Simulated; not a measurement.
Theory: DFT PBE, scalar-relativistic, plane waves, PAW. All cells share a 420 eV cutoff and Γ-centred k meshes spaced at most about 0.3 Å⁻¹ (about 0.25 or finer for metals, 2π included). No spin polarisation.

All energies are static (0 K, no zero-point motion).

Compare these two cells of Sn2Ir, each relaxed at this level.

A.

```yaml
crystal:
  lattice:
    - [5.78733, 0.00000, 0.00000]
    - [0.00000, 5.78733, 0.00000]
    - [0.00000, 0.00000, 5.78733]
  atoms:
    - { symbol: Sn, position: [0.25000, 0.25000, 0.25000] }
    - { symbol: Sn, position: [0.25000, 0.75000, 0.75000] }
    - { symbol: Sn, position: [0.75000, 0.75000, 0.25000] }
    - { symbol: Sn, position: [0.75000, 0.25000, 0.75000] }
    - { symbol: Ir, position: [0.00000, 0.00000, 0.00000] }
    - { symbol: Ir, position: [0.50000, 0.50000, 0.50000] }
```

B.

```yaml
crystal:
  lattice:
    - [4.45621, 0.00000, 0.00000]
    - [0.00000, 4.45621, 0.00000]
    - [0.00000, 0.00000, 3.44952]
  atoms:
    - { symbol: Sn, position: [0.00000, 0.50000, 0.50000] }
    - { symbol: Sn, position: [0.50000, 0.00000, 0.50000] }
    - { symbol: Ir, position: [0.00000, 0.00000, 0.00000] }
```

Question: Which is lower in energy, and by how much?

Answer: B is lower, by 254 meV/atom. A has the cuprite type, space group Pn-3m (No. 224), 32.3 Å³/atom and no gap on its mesh; B has space group P4/mmm (No. 123), 22.8 Å³/atom and no gap. Counting all near atoms (those within 1.25 times the shortest distance at each site; a plus sign parts nearer from farther groups), A has Sn 2, Ir 4 and B has Sn 4+6, Ir 8+2. The denser one is the lower, and pressure would at first widen the difference. Even the lower one lies +0.13 eV/atom against the reference forms of the elements (uncorrected), so neither is stable at this level. In A, around Sn lie 2 Ir at 2.51 Å; Ir is surrounded by 4 Sn at 2.51 Å. In B, around Sn lie 4 Ir at 2.82 Å, 4 Sn at 3.15 Å and 2 Sn at 3.45 Å; Ir has 8 Sn at 2.82 Å and 2 Ir at 3.45 Å. Both come from invented guesses. Shaken at random and relaxed again, B came back. The lowest form computed isn't among them: it has the fluorite type, space group Fm-3m (No. 225), 22.2 Å³/atom, is reached from a cell as deposited in COD and lies 0.39 eV/atom below the best shown.

These runs have no spin–orbit coupling, which can matter for Ir. Cells without such a test can be saddle points. Some types were kept out of the candidates beforehand, so the set may lack a known form.
